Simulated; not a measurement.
# Sensitivity of the gradients in H8N2O to the input

This input was run with an electronic-structure code:

```yaml
crystal:
  lattice:
    - [8.824305, 0.0, 0.0]
    - [0.0, 4.443497, 0.0]
    - [0.0, 0.0, 8.758802]
  atoms:
    - { symbol: H, position: [0.853465, 0.25, 0.300313] }
    - { symbol: H, position: [0.831013, 0.550263, 0.498358] }
    - { symbol: H, position: [0.58753, 0.565415, 0.369641] }
    - { symbol: H, position: [0.568451, 0.25, 0.584358] }
    - { symbol: H, position: [0.58753, 0.934585, 0.369641] }
    - { symbol: H, position: [0.831013, 0.949737, 0.498358] }
    - { symbol: H, position: [0.681838, 0.25, 0.17114] }
    - { symbol: H, position: [0.019531, 0.25, 0.426195] }
    - { symbol: H, position: [0.353465, 0.25, 0.199687] }
    - { symbol: H, position: [0.181838, 0.25, 0.32886] }
    - { symbol: H, position: [0.08753, 0.565415, 0.130359] }
    - { symbol: H, position: [0.331013, 0.550263, 0.001642] }
    - { symbol: H, position: [0.068451, 0.25, 0.915642] }
    - { symbol: H, position: [0.519531, 0.25, 0.073805] }
    - { symbol: H, position: [0.331013, 0.949737, 0.001642] }
    - { symbol: H, position: [0.08753, 0.934585, 0.130359] }
    - { symbol: H, position: [0.146535, 0.75, 0.699687] }
    - { symbol: H, position: [0.168987, 0.449737, 0.501642] }
    - { symbol: H, position: [0.41247, 0.434585, 0.630359] }
    - { symbol: H, position: [0.980469, 0.75, 0.573805] }
    - { symbol: H, position: [0.168987, 0.050263, 0.501642] }
    - { symbol: H, position: [0.41247, 0.065415, 0.630359] }
    - { symbol: H, position: [0.431549, 0.75, 0.415642] }
    - { symbol: H, position: [0.318162, 0.75, 0.82886] }
    - { symbol: H, position: [0.646535, 0.75, 0.800313] }
    - { symbol: H, position: [0.668987, 0.050263, 0.998358] }
    - { symbol: H, position: [0.931549, 0.75, 0.084358] }
    - { symbol: H, position: [0.818162, 0.75, 0.67114] }
    - { symbol: H, position: [0.668987, 0.449737, 0.998358] }
    - { symbol: H, position: [0.480469, 0.75, 0.926195] }
    - { symbol: H, position: [0.91247, 0.065415, 0.869641] }
    - { symbol: H, position: [0.91247, 0.434585, 0.869641] }
    - { symbol: "N", position: [0.636358, 0.25, 0.062179] }
    - { symbol: "N", position: [0.136358, 0.25, 0.437821] }
    - { symbol: "N", position: [0.363642, 0.75, 0.937821] }
    - { symbol: "N", position: [0.863642, 0.75, 0.562179] }
    - { symbol: "N", position: [0.478, 0.25, 0.657637] }
    - { symbol: "N", position: [0.978, 0.25, 0.842363] }
    - { symbol: "N", position: [0.522, 0.75, 0.342363] }
    - { symbol: "N", position: [0.022, 0.75, 0.157637] }
    - { symbol: O, position: [0.793088, 0.25, 0.393869] }
    - { symbol: O, position: [0.293088, 0.25, 0.106131] }
    - { symbol: O, position: [0.206912, 0.75, 0.606131] }
    - { symbol: O, position: [0.706912, 0.75, 0.893869] }
kpoints:
  mp_grid: { grid: [3, 5, 3] }
scf:
  occupations: { method: fermi_dirac, width: 0.02 }
  algorithm: direct_min
hamiltonian:
  xc: rpbe
  pseudopotentials: { kind: paw }
output:
  forces: true
  stress: true
  populations: true
  efg:
    quadrupole_moments_barn: { H: 0.00285783, "N": 0.02044, O: -0.02558 }
    contact_densities: true
```

```sh
dft run input.yaml --threads 1 --pin off --max-ram 2560MiB --backend cpu --events-out ev --progress --plain --runs-dir out
```

It converged. Of its output the block on the nuclei alone is shown, without the SCF iterations, energies, forces and stress (one atom of each set):

```
--- PAW observables at the nuclei: V_zz in 10²¹ V/m², potentials from the cell's mean, atoms counted from 1 ---
  atom   1  H  V_zz =    +4.262927   η = 0.0560   by run symmetry: allowed   C_q = +0.2946 MHz
            electrostatic potential = -33.460661 V   contact ρ = 3.157526 e/Å³
  atom   2  H  V_zz =    +1.458247   η = 0.0725   by run symmetry: allowed   C_q = +0.1008 MHz
            electrostatic potential = -32.622552 V   contact ρ = 2.701468 e/Å³
  atom   3  H  V_zz =    +3.259471   η = 0.1177   by run symmetry: allowed   C_q = +0.2252 MHz
            electrostatic potential = -34.151166 V   contact ρ = 3.179796 e/Å³
  atom   4  H  V_zz =    +3.566343   η = 0.1262   by run symmetry: allowed   C_q = +0.2464 MHz
            electrostatic potential = -34.134328 V   contact ρ = 3.252915 e/Å³
  atom   7  H  V_zz =    +2.960684   η = 0.0432   by run symmetry: allowed   C_q = +0.2046 MHz
            electrostatic potential = -32.538397 V   contact ρ = 3.087890 e/Å³
  atom   8  H  V_zz =    +2.841030   η = 0.0320   by run symmetry: allowed   C_q = +0.1963 MHz
            electrostatic potential = -32.602587 V   contact ρ = 3.076066 e/Å³
  atom  33  N  V_zz =    -1.843254   η = 0.9566   by run symmetry: allowed   C_q = -0.9110 MHz
            electrostatic potential = -504.607052 V   contact ρ = 1414.447770 e/Å³
  atom  37  N  V_zz =    -8.112347   η = 0.0543   by run symmetry: allowed   C_q = -4.0094 MHz
            electrostatic potential = -506.463913 V   contact ρ = 1415.602475 e/Å³
  atom  41  O  V_zz =   +14.038636   η = 0.0877   by run symmetry: allowed   C_q = -8.6832 MHz
            electrostatic potential = -615.412857 V   contact ρ = 2161.209791 e/Å³
```

Question: Can these gradients be trusted, and how do they compare with a run on standard settings?

Answer: They agree with the standard run. Against the standard input the change is `scf.algorithm`: not typed → direct_min; `hamiltonian.xc`: pbe → rpbe. A site carries the number of its first atom; V_zz in 10²¹ V/m².

| site | atom | V_zz standard | η standard | V_zz here | η here |
| --- | --- | --- | --- | --- | --- |
| H1 | 1 | 4.25 | 0.06 | 4.26 | 0.06 |
| H2 | 2 | 1.48 | 0.07 | 1.46 | 0.07 |
| H3 | 3 | 3.26 | 0.12 | 3.26 | 0.12 |
| H4 | 4 | 3.56 | 0.12 | 3.57 | 0.13 |
| H7 | 7 | 2.97 | 0.04 | 2.96 | 0.04 |
| H8 | 8 | 2.85 | 0.03 | 2.84 | 0.03 |
| N33 | 33 | -1.83 | 0.95 | -1.84 | 0.96 |
| N37 | 37 | -7.85 | 0.05 | -8.11 | 0.05 |
| O | 41 | 13.71 | 0.10 | 14.04 | 0.09 |

The largest change of V_zz is on O, from 13.71 to 14.04. In per cent, |V_zz| changes by -2 to 0 on H, +1 to +3 on N, +2 on O (all sites that start above 0.5). SCF iterations: 8 and 6.

On the reference run: The largest force is 0.3 eV/Å, so the atoms aren't at the calculated equilibrium and relaxing them would move these values. The lattice is static: at room temperature ammonium and NH₃ may turn and average the couplings of their hydrogen.

Timing: of two timed runs behind this (inputs of 44 atoms), the shorter took 27 s of wall time and the longer 64 s, on one thread of Intel Xeon Platinum 8375C (Ice Lake). The hosts were shared, so the times are rough. The program was a development build.
